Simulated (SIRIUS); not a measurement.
Runs of SIRIUS 7.10.0 on Ti3AlN. It takes space group Pm-3m (No. 221, cubic). The conventional cell has a = 4.117 Å, b = 4.117 Å, c = 4.117 Å, α = 90.00°, β = 90.00°, γ = 90.00°. Around Ti (site symmetry 4/mmm) lie 2 N at 2.06 Å. Al (site symmetry m-3m) is surrounded by 12 Ti at 2.91 Å. N (site symmetry m-3m) has 6 Ti at 2.06 Å as nearest neighbours. The cell comes from a database or a generator and needn't be the stable form of this composition.

| potentials or basis | cutoff (eV) | radial cutoff for the potentials' integrals | gap on the mesh (eV) | pressure (GPa) |
| --- | --- | --- | --- | --- |
| SSSP 1.3.0 PBE efficiency | 828 | - | 0.11 | (a) |
| PseudoDojo 0.4 PBE stringent (scalar relativistic) | 1152 | 6.5 bohr | 0.12 | 1.1 |
| PseudoDojo 0.5 PBE stringent (scalar relativistic) | 1152 | 6.5 bohr | 0.12 | 1.1 |
| JTH 2.0 PBE (PAW) | 686 | - | 0.12 | 1.6 |
| SPMS 1.0 PBE (norm-conserving) | 1152 | 6.5 bohr | 0.12 | 1.2 |

Alike in all rows: task single point; level PBE; no spin polarisation; cell as given; k mesh 5 × 5 × 5; smearing fermi-dirac 0.05 eV.

Task: Estimate the missing entries.

Result: (a) 1.0.

Caveats: an odd mesh through Γ misses points on the zone boundary, where band edges often lie.

Timing: 5 timed runs behind this (PBE single point; inputs of 5 atoms) needed 61 to 72 s of wall time each (median 67 s), on one thread of Arm Neoverse V2. The hosts were shared, so the times are rough.
